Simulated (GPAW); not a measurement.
Runs of GPAW 26.7.0 on LiHg. Symmetry: Pm-3m, No. 221, cubic system. Conventional cell: a = 3.287 Å, b = 3.287 Å, c = 3.287 Å, α = 90.00°, β = 90.00°, γ = 90.00°. Around Hg (site symmetry m-3m) lie 8 Li at 2.85 Å. Li (site symmetry m-3m) has 8 Hg at 2.85 Å as nearest neighbours. 

```csv
level,potentials or basis,cell,target pressure,gap on the mesh (eV),pressure (GPa),relaxed volume (Å³/atom)
PBE,"GPAW PAW data sets (gpaw-data 1.2.1), pw",relaxed to 2 GPa,2 GPa,none,2.0,-
PBE,"GPAW PAW data sets (gpaw-data 1.2.1), pw",relaxed to 20 GPa,20 GPa,none,20.0,-
LDA,"the program's PAW data sets (release 1.2.1) made for this functional, pw",relaxed,-,none,-0.1,16.69
PBE,"GPAW PAW data sets (gpaw-data 1.2.1), pw",relaxed,-,none,0.0,(a)
PBE,"GPAW PAW data sets (gpaw-data 1.2.1), pw",relaxed to 5 GPa,5 GPa,none,5.0,-
```

Alike in all rows: task relaxation of cell and atoms; no spin polarisation; k mesh 8 × 8 × 8; cutoff (eV) 800; smearing fermi-dirac 0.05 eV.

Q: Fill in the values left out.

A: (a) 18.99.

Caveats: the real-space grid changes only in steps as the cell moves; the volume moved by over 15 % at a fixed basis, so the end points are rough (some runs).

A k mesh can miss the band edges, and the runs leave out spin-orbit coupling on Hg.

A gap of «none» marks a metal or a gap under the smearing width.

Wall-clock times with 2 atoms in the input: LDA cell relaxation, 64 s; PBE cell relaxation (4 runs), 51 to 74 s each. They ran on one thread of Arm Neoverse V1. The times give a sense of scale, and aren't a controlled comparison. The hosts were shared with other jobs, which can slow a run.
